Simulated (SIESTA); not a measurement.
The system is AlAs.

```
As Al
1.0
     0.00000    2.83040    2.83040
     2.83040    0.00000    2.83040
     2.83040    2.83040    0.00000
As Al
1 1
Cartesian
  4.2456 4.2456 4.2456
  0.0000 0.0000 0.0000
```

Base run:

| Property | Result |
| --- | --- |
| Program | SIESTA 5.4.2 |
| Functional | AM05 |
| Potentials or basis | PseudoDojo 0.4 standard (PBEsol files) |
| Basis | DZP (energy shift 0.003 Ry; two zetas on semicore shells) |
| Grid cutoff | 500 Ry |
| Energy shift | 0.003 Ry |
| k mesh | 8 × 8 × 8 |
| Occupations | fermi-dirac, width 0.05 eV |
| Spin | no spin polarisation |

Its results: band gap on the k mesh 1.53 eV, indirect (least direct gap 2.26 eV); pressure 1.4 GPa.

Q: After a change of settings the same cell gave: band gap on the k mesh 1.45 eV, indirect (least direct gap 2.22 eV); pressure 1.4 GPa. Which change was it?
A. functional from AM05 to PBEsol
B. functional from AM05 to LDA; potentials or basis from PseudoDojo 0.4 standard (PBEsol files) to PseudoDojo 0.4 standard (LDA files)
C. functional from AM05 to BLYP; potentials or basis from PseudoDojo 0.4 standard (PBEsol files) to PseudoDojo 0.4 standard (PBE files)
D. functional from AM05 to vdW-DF-cx; potentials or basis from PseudoDojo 0.4 standard (PBEsol files) to PseudoDojo 0.4 standard (PBE files)

A: A.

Caveats: the basis of atomic orbitals isn't converged, which shifts pressures, moduli and gaps; the potentials were made for another functional, which shifts forces and pressure (some runs).

Runs at the PBE level aren't shown here.

Wall times with 2 atoms in the input: LDA band structure, 25 s; PBEsol band structure, 26 s; BLYP band structure, 27 s; AM05 band structure, 28 s; vdW-DF-cx band structure, 37 s. They ran on one thread of AMD EPYC 9R45 (Zen 5). Launch command of the longest: `siesta AlAs.fdf > AlAs.out 2>&1`. The times give a sense of scale, and aren't a controlled comparison. The hosts were shared, so the times are rough.
